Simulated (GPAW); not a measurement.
## PbO (Litharge): dielectric tensor with PBE

Crystal: PbO (Litharge).

```
Pb O
1.0
     4.01642    0.00000    0.00000
     0.00000    4.01642    0.00000
     0.00000    0.00000    5.04318
Pb O
2 2
Cartesian
  2.0082 0.0000 3.8328
  0.0000 2.0082 1.2104
  2.0082 2.0082 0.0000
  0.0000 0.0000 0.0000
```

```yaml
Program: GPAW 26.7.0
Task: dielectric tensor
Functional: PBE
Potentials_or_basis: GPAW PAW data sets (gpaw-data 1.2.1)
Cutoff: 650 eV
Basis: pw
k_mesh: 5 × 5 × 4
Occupations: fermi-dirac, width 0.001 eV
Spin: no spin polarisation
Response_ecut: 80 eV
Maxiter: 150
Response_k_mesh: 6 × 6 × 5
Response_bands: 60
Kernels: "[\"RPA\"]"
Coarser_k_mesh: 6 × 6 × 5
```

| Item | Value |
| --- | --- |
| Band gap on the k mesh | 1.62 eV, indirect (least direct gap 2.36 eV) |
| Electronic dielectric tensor (diagonal) | 6.46, 6.46, 5.87 |

Electronic dielectric tensor:
```
6.46 0.00 0.00
0.00 6.46 0.00
0.00 0.00 5.87
```

Run time: 2.7 min on 1 thread of Arm Neoverse V2 (shared host), peak memory 0.48 GiB.

Caveat: the long-wavelength limit can be off by a per cent or two; spin-orbit coupling is left out, which as a rule narrows the gap of such compounds by several tenths of an eV; an odd mesh through Γ misses points on the zone boundary, where band edges often lie.
